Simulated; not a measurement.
Sensitivity of the gradients in ScAl₃C₃ to the input

This input was run with an electronic-structure code:

```yaml
crystal:
  lattice:
    - [3.3550020656, 0.0, 0.0]
    - [-1.6775010328, 2.9055170186, 0.0]
    - [0.0, 0.0, 16.776]
  atoms:
    - { symbol: Sc, position: [0.0, 0.0, 0.0] }
    - { symbol: Sc, position: [0.0, 0.0, 0.5] }
    - { symbol: Al, position: [0.3333333333, 0.6666666667, 0.1293] }
    - { symbol: Al, position: [0.6666666667, 0.3333333333, 0.6293] }
    - { symbol: Al, position: [0.3333333333, 0.6666666667, 0.3707] }
    - { symbol: Al, position: [0.6666666667, 0.3333333333, 0.8707] }
    - { symbol: Al, position: [0.3333333333, 0.6666666667, 0.75] }
    - { symbol: Al, position: [0.6666666667, 0.3333333333, 0.25] }
    - { symbol: C, position: [0.3333333333, 0.6666666667, 0.25] }
    - { symbol: C, position: [0.6666666667, 0.3333333333, 0.75] }
    - { symbol: C, position: [0.3333333333, 0.6666666667, 0.5876] }
    - { symbol: C, position: [0.6666666667, 0.3333333333, 0.0876] }
    - { symbol: C, position: [0.3333333333, 0.6666666667, 0.9124] }
    - { symbol: C, position: [0.6666666667, 0.3333333333, 0.4124] }
kpoints:
  mp_grid: { grid: [11, 11, 2] }
scf:
  occupations: { method: fermi_dirac, width: 0.05 }
  algorithm: direct_min
hamiltonian:
  xc: pbe
  pseudopotentials: { kind: paw }
output:
  forces: true
  stress: true
  populations: true
  efg:
    quadrupole_moments_barn: { Sc: -0.22, Al: 0.1466 }
    contact_densities: true
basis:
  ecutrho_ratio: 9
  xc_grid: 2
```

```sh
dft run input.yaml --threads 1 --pin off --max-ram 2560MiB --backend cpu --events-out ev --progress --plain --runs-dir out
```

It converged. Of its output the block on the nuclei alone is shown, without the SCF iterations, energies, forces and stress (one atom of each set):

```
--- PAW observables at the nuclei: V_zz in 10²¹ V/m², potentials from the cell's mean, atoms counted from 1 ---
  atom   1  Sc V_zz =    -0.036943   η = 0.0000   by run symmetry: allowed   C_q = +0.1965 MHz
            electrostatic potential = -2370.286016 V   contact ρ = 48556.709278 e/Å³
  atom   3  Al V_zz =    -0.193162   η = 0.0000   by run symmetry: allowed   C_q = -0.6847 MHz
            electrostatic potential = -1231.842964 V   contact ρ = 10081.891153 e/Å³
  atom   7  Al V_zz =    +7.401848   η = 0.0000   by run symmetry: allowed   C_q = +26.2379 MHz
            electrostatic potential = -1232.056757 V   contact ρ = 10083.453572 e/Å³
  atom   9  C  V_zz =    +1.107899   η = 0.0000   by run symmetry: allowed
            electrostatic potential = -418.658949 V   contact ρ = 867.224908 e/Å³
  atom  11  C  V_zz =    +0.128296   η = 0.0000   by run symmetry: allowed
            electrostatic potential = -418.011694 V   contact ρ = 867.996991 e/Å³
```

(1) Can these gradients be trusted, and how do they compare with a run on standard settings?

Answers

(1) They agree with the standard run. Against the standard input the change is `scf.algorithm`: not typed → direct_min; `basis.ecutrho_ratio`: not typed → 9; `basis.xc_grid`: not typed → 2. A site carries the number of its first atom; V_zz in 10²¹ V/m².

```
site  V_zz standard  η standard  V_zz here  η here
  Sc         -0.037        0.00     -0.037    0.00
 Al3          -0.19        0.00      -0.19    0.00
 Al7           7.40        0.00       7.40    0.00
  C9           1.11        0.00       1.11    0.00
 C11           0.13        0.00       0.13    0.00
```

All printed values agree. SCF iterations: 6 and 6.

On the reference run: With no gap above 0.1 eV, as in a metal, the gradients can converge slowly in k. Semilocal functionals make gaps too small and can close them, so the real compound need not be a metal.

Cost: of two timed runs behind this (inputs of 14 atoms), the shorter took 19 s of wall time and the longer 65 s, on one thread of Arm Neoverse V2. The hosts were shared with other jobs. The program was a development build.
